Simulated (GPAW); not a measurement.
# CrB (Cmcm) in GPAW: single point with PBEsol

Aim: the single point of CrB with PBEsol.

Everything below comes from runs of GPAW 26.7.0. Logs are shortened: lines on timing, memory, paths and dates and some standing lists are left out, and cuts for length are marked. The log counts tension as positive stress, the text compression.

## Step 1: The crystal as given

It takes space group Cmcm (No. 63, orthorhombic). Conventional cell: a = 2.969 Å, b = 7.858 Å, c = 2.932 Å, α = 90.00°, β = 90.00°, γ = 90.00°. Cr (site symmetry m2m) has 7 B at 2.18 to 2.28 Å as nearest neighbours. Around B (site symmetry m2m) lie 2 B at 1.79 Å.

## Step 2: Single point, PBEsol, collinear spin, ferromagnetic start

The input, run.py:

```python
from ase import Atoms
from ase.dft.bandgap import bandgap
from ase.io import write
from ase.units import GPa
from gpaw import GPAW, PW, setup_paths

setup_paths.insert(0, '.')

atoms = Atoms(['Cr', 'Cr', 'B', 'B'],
              cell=[[1.4845, -3.929, 0.0],
                    [1.4845, 3.929, 0.0],
                    [0.0, 0.0, 2.932]],
              scaled_positions=[[0.1445, 0.8555, 0.25],
                                [0.8555, 0.1445, 0.75],
                                [0.435, 0.565, 0.25],
                                [0.565, 0.435, 0.75]],
              pbc=True)
atoms.set_initial_magnetic_moments([4.0, 4.0, 0.0, 0.0])

calc = GPAW(mode=PW(600),
            xc='PBEsol',
            kpts={'size': (8, 8, 7), 'gamma': True},
            occupations={'name': 'fermi-dirac', 'width': 0.05},
            nbands=23,
            maxiter=120,
            txt='gpaw.txt')
atoms.calc = calc
energy = atoms.get_potential_energy()
forces = atoms.get_forces()
stress = atoms.get_stress()
calc.write('gs.gpw')
write('result.traj', atoms)
print(f'Energy: {energy:.6f} eV')
print('Forces (eV/A):')
print(forces.round(4))
print('Stress (GPa):', (stress / GPa).round(3))
print('Moments:', calc.get_magnetic_moments().round(3))
print('Fermi level:', round(calc.get_fermi_level(), 4), 'eV')
print(f'Gap: {bandgap(calc)[0]:.4f} eV, direct: {bandgap(calc, direct=True)[0]:.4f} eV')
```

Potentials or basis: PAW data sets generated in the run's folder for this functional, pw.

On the command line:

```sh
gpaw-setup -f PBEsol B Cr
OMP_NUM_THREADS=1 python run.py
```

gpaw.txt:

```text
__  _  _
 | _ |_)|_||  |
 |__||  | ||/\| - 26.7.0

Input parameters:
  mode=PW(ecut=600.0),
  kpts=MonkhorstPack(size=(8, 8, 7), gamma=True),
  maxiter=120,
  nbands=23,
  occupations=Occupations(name='fermi-dirac', width=0.05),
  xc=XC(name='PBEsol')

Diagonalizing LCAO Hamiltonian
Converting LCAO to pw mode

         B Cr
       CrB

Atoms  # Å, Bohr magnetons
|   | symbol |        x |         y |        z |    initial magnetic moments |
|---|--------|----------|-----------|----------|-----------------------------|
| 0 |     Cr | 1.484500 |  2.793519 | 0.733000 | ( 0.0000,  0.0000,  4.0000) |
| 1 |     Cr | 1.484500 | -2.793519 | 2.199000 | ( 0.0000,  0.0000,  4.0000) |
| 2 |      B | 1.484500 |  0.510770 | 0.733000 | ( 0.0000,  0.0000,  0.0000) |
| 3 |      B | 1.484500 | -0.510770 | 2.199000 | ( 0.0000,  0.0000,  0.0000) |

Unit cell  # Å
| periodic |        x |         y |        z |  lengths |     angles |
|----------|----------|-----------|----------|----------|------------|
|      yes | 1.484500 | -3.929000 | 0.000000 | 4.200093 |  90.000000 |
|      yes | 1.484500 |  3.929000 | 0.000000 | 4.200093 |  90.000000 |
|      yes | 0.000000 |  0.000000 | 2.932000 | 2.932000 | 138.603710 |

Number of symmetries: 4
Symmetry operations  # r_c * U_cc + t_c -> r_c
|   | kind |            matrix            |
|---|------|------------------------------|
| 0 |  E   |  1, 0, 0,  0, 1, 0,  0, 0, 1 |
| 1 |  C2  |  0, 1, 0,  1, 0, 0,  0, 0,-1 |
| 2 |  σ   |  0,-1, 0, -1, 0, 0,  0, 0, 1 |
| 3 |  i   | -1, 0, 0,  0,-1, 0,  0, 0,-1 |

BZ-sampling:
  Number of BZ points: 448
  Number of IBZ points: 129

  Monkhorst-Pack size: [8, 8, 7]
  Monkhorst-Pack shift: [0.0625, 0.0625, 0.0]

K-points  # in reciprocal-cell coordinates
|     |                                coordinates |     weight |
|-----|--------------------------------------------|------------|
|   0 | (  0.00000000,   0.00000000,   0.00000000) | 0.00223214 |
|   1 | (  0.00000000,   0.00000000,   0.14285714) | 0.00446429 |
|   2 | (  0.00000000,   0.00000000,   0.28571429) | 0.00446429 |
|   3 | (  0.00000000,   0.00000000,   0.42857143) | 0.00446429 |
|   4 | (  0.12500000,  -0.12500000,  -0.42857143) | 0.00446429 |
|   5 | (  0.12500000,  -0.12500000,  -0.28571429) | 0.00446429 |
|   6 | (  0.12500000,  -0.12500000,  -0.14285714) | 0.00446429 |
|   7 | (  0.12500000,  -0.12500000,   0.00000000) | 0.00446429 |
|   8 | (  0.12500000,  -0.12500000,   0.14285714) | 0.00446429 |
|   9 | (  0.12500000,  -0.12500000,   0.28571429) | 0.00446429 |
| ... |                                            |            |
| 128 | (  0.50000000,   0.50000000,   0.42857143) | 0.00446429 |

Plane wave coefficients: 1158
Cutoff: 600.0 eV

Spin-components: 2 (collinear spins)
Bands:           23
Projectors:      22
Spin-degeneracy: 1
Datatype:        complex128

Parallelization:
  kpt:    1
  domain: 1
  band:   1

Density:
  Valence electrons: 18.0
  Components: 2
  Grid points: [24 24 18]
  Charge: 0.0  # |e|

Potential:
  Grid points: [24 24 18]

species:
  Cr:
    name:    Chromium
    Z:       24.0
    valence: 6
    core:    18
    charge:  0.0  # [|e|]
    compensation charges:
      type: gauss
      rc: 0.35  # [Å]
      lmax: 2
    cutoffs:
      filter: 2.14  # [Å]
      core: 3.04  # [Å]
    projectors
    | kind |    occ | energy [eV] | rcut [Å] |
    |------|--------|-------------|----------|
    |   4s |  1.000 |      -4.015 |    1.164 |
    |   4p |  0.000 |      -0.955 |    1.217 |
    |   3d |  5.000 |      -2.928 |    1.111 |
    |    s |        |      23.196 |    1.164 |
    |    p |        |      26.257 |    1.217 |
    |    d |        |      24.283 |    1.111 |

    Using partial waves for Cr as LCAO basis

  B:
    name:    Boron
    Z:       5.0
    valence: 3
    core:    2
    charge:  0.0  # [|e|]
    compensation charges:
      type: gauss
      rc: 0.20  # [Å]
      lmax: 2
    cutoffs:
      filter: 1.14  # [Å]
      core: 1.42  # [Å]
    projectors
    | kind |    occ | energy [eV] | rcut [Å] |
    |------|--------|-------------|----------|
    |   2s |  2.000 |      -9.361 |    0.635 |
    |   2p |  1.000 |      -3.555 |    0.635 |
    |    s |        |      17.850 |    0.635 |
    |    p |        |      23.657 |    0.635 |
    |    d |        |       0.000 |    0.635 |

    Using partial waves for B as LCAO basis

Reference energy: -58437.962914  # eV

eigensolver:
  PPCG
  Converge bands: occupied
  niter=2

density mixing:
  MSR1-Mixer
  Pratt-step length: 0.05
  Maximum mixing coefficient: 0.75
  Old densities: 10
  SVD Regularization: 0.005
  Good broyden scale: 1.0
  Trust region scale: 1.0
  Backstep threshold: 4.0
  History deletion threshold: 6.0
  Fourier metric: weight=20.0, sigma=0.015

occupation numbers:
  Fermi-Dirac:
    width: 0.0500  # eV

poisson solver:
  ecut: 4800.0  # eV

xc functional:
  name: PBEsol with 2 nearest neighbor stencil

convergence criteria:
- Maximum [total energy] change in last 3 cyles: 0.0005 eV / valence electron
- Maximum integral of absolute [dens]ity change: 0.0001 electrons / valence electron
- Maximum integral of absolute [eigenst]ate change: 4e-08 eV^2 / valence electron
maximum number of iterations: 120

SCF iterations
|iter     | |      energy | eigst |  dens |  magmom |
|---------|-|-------------|-------|-------|---------|
|iter:   1| |  -35.022209 | +0.22 |       |  +7.9948|
|iter:   2| |  -34.820149 | -1.68 | -0.40 |  +7.7490|
|iter:   3| |  -35.491691 | -1.56 | -0.45 |  +5.2436|
|iter:   4| |  -36.271782 | -1.70 | -0.74 |  +2.5105|
|iter:   5| |  -36.384844 | -1.93 | -1.10 |  +0.8417|
|iter:   6| |  -36.457061 | -2.35 | -1.35 |  -0.0072|
|iter:   7| |  -36.477660 | -2.75 | -1.57 |  -0.1950|
|iter:   8| |  -36.481410 | -4.00 | -1.94 |  +0.0046|
|iter:   9| |  -36.481852c| -4.34 | -2.51 |  -0.0026|
|iter:  10| |  -36.481909c| -5.52 | -3.02 |  +0.0115|
|iter:  11| |  -36.481920c| -6.14 | -3.50 |  +0.0048|
|iter:  12| |  -36.481922c| -6.78 | -3.89 |  +0.0002|
|iter:  13| |  -36.481922c| -7.81c| -4.56c|  +0.0002|

Converged in 13 steps
Energy contributions relative to reference atoms: (reference = -58437.962914)

Energy contributions:
  Kinetic:         -26.356293
  Coulomb:          15.435112
  Zero:              0.519557
  External:          0.000000
  Xc:              -26.069007
  Entropy:          -0.022584
  Spinorbit:         0.000000
  ----------------------------
  Free energy:     -36.493214
  Extrapolated:    -36.481922

dipole moment: (0.000035, -0.000000, 0.000034)  # |e|*Ang

Total magnetic moment: (0.000000, 0.000000, 0.000150)

Local magnetic moments
|        x |        y |        z |
|----------|----------|----------|
| 0.000000 | 0.000000 | 0.000058 |  # Cr   0
| 0.000000 | 0.000000 | 0.000058 |  # Cr   1
| 0.000000 | 0.000000 | 0.000005 |  # B    2
| 0.000000 | 0.000000 | 0.000005 |  # B    3

Fermi level: 11.759
Eigenvalues  # (at kpt = [0.000, 0.000, 0.000])
| band index |      eig [eV] | occ [0-1] |      eig [eV] | occ [0-1] |
|------------|---------------|-----------|---------------|-----------|
|          0 |        -1.346 |     1.000 |        -1.346 |     1.000 |
|        ... |               |           |               |           |
|          2 |         7.934 |     1.000 |         7.934 |     1.000 |
|          3 |         8.262 |     1.000 |         8.262 |     1.000 |
|          4 |         8.474 |     1.000 |         8.474 |     1.000 |
|          5 |         8.675 |     1.000 |         8.675 |     1.000 |
|          6 |        10.016 |     1.000 |        10.016 |     1.000 |
|          7 |        10.985 |     1.000 |        10.985 |     1.000 |
[... 8 lines left out ...]
|         16 |        20.372 |     0.000 |        20.372 |     0.000 |
|         17 |        20.662 |     0.000 |        20.662 |     0.000 |
|        ... |               |           |               |           |
|         22 |        23.771 |     0.000 |        23.771 |     0.000 |

No gap
No difference between direct/indirect transitions

Forces  # eV/Ang
|       x |        y |        z |
|---------|----------|----------|
| 0.00000 | -0.05573 | -0.00000 |  # Cr   0
| 0.00000 |  0.05573 |  0.00000 |  # Cr   1
| 0.00000 | -0.04434 |  0.00000 |  # B    2
| 0.00000 |  0.04434 | -0.00000 |  # B    3

Stress tensor  # eV/Ang^3
|        x |         y |         z |
|----------|-----------|-----------|
| 0.089578 |  0.000000 |  0.000000 |
| 0.000000 |  0.069442 | -0.000000 |
| 0.000000 | -0.000000 |  0.074786 |

# Writing to gs.gpw (mode='')
```

stdout:

```text
Energy: -36.481922 eV
Forces (eV/A):
[[ 0.     -0.0557 -0.    ]
 [ 0.      0.0557  0.    ]
 [ 0.     -0.0443  0.    ]
 [ 0.      0.0443 -0.    ]]
Stress (GPa): [14.352 11.126 11.982 -0.     0.     0.   ]
Moments: [0. 0. 0. 0.]
Fermi level: 11.7587 eV
Gap: 0.0000 eV, direct: 0.0000 eV
```

Run time: 3.6 min. Hardware: 1 thread of Arm Neoverse V1, shared host; peak memory 0.32 GiB.

What came out:

```
Free energy            : -36.4932 eV
Pressure               : -12.5 GPa
Largest force          : 0.056 eV/Å
Band gap on the k mesh : none (metal or under the smearing width)
Net moment             : 0.00 μB per cell
```

Forces in eV/Å, atoms in the order of the input:
```
Cr   0.000 -0.056  0.000
Cr   0.000  0.056  0.000
B    0.000 -0.044  0.000
B    0.000  0.044  0.000
```

Stress tensor (GPa, compression positive):
```
-14.35   0.00   0.00
  0.00 -11.13   0.00
  0.00   0.00 -11.98
```

Levels at points of the mesh, in eV from the Fermi level:
Spin up:
| k point | band 5 | band 6 | band 7 | band 8 | band 9 | band 10 | band 11 | band 12 | band 13 | band 14 |
| --- | --- | --- | --- | --- | --- | --- | --- | --- | --- | --- |
| (0.00, 0.00, 0.00) | -3.28 | -3.08 | -1.74 | -0.77 | -0.27 | -0.12 | 0.33 | 0.57 | 1.12 | 3.89 |
| (0.50, 0.00, 0.00) | -4.15 | -2.93 | -1.95 | -1.44 | -0.32 | -0.16 | 0.68 | 0.80 | 0.97 | 3.65 |
| (0.50, 0.50, 0.00) | -3.33 | -3.07 | -2.08 | -0.61 | -0.21 | 0.39 | 0.72 | 0.84 | 1.32 | 2.51 |
Spin down:
| k point | band 5 | band 6 | band 7 | band 8 | band 9 | band 10 | band 11 | band 12 | band 13 | band 14 |
| --- | --- | --- | --- | --- | --- | --- | --- | --- | --- | --- |
| (0.00, 0.00, 0.00) | -3.28 | -3.08 | -1.74 | -0.77 | -0.27 | -0.12 | 0.33 | 0.57 | 1.12 | 3.89 |
| (0.50, 0.00, 0.00) | -4.15 | -2.93 | -1.95 | -1.44 | -0.32 | -0.16 | 0.68 | 0.80 | 0.97 | 3.65 |
| (0.50, 0.50, 0.00) | -3.33 | -3.07 | -2.08 | -0.61 | -0.21 | 0.39 | 0.72 | 0.84 | 1.32 | 2.51 |

Caveat: the cutoff is short for stress and forces, so pressures can be off by a GPa or more; the starting moments collapsed, and a magnetic state may lie lower.
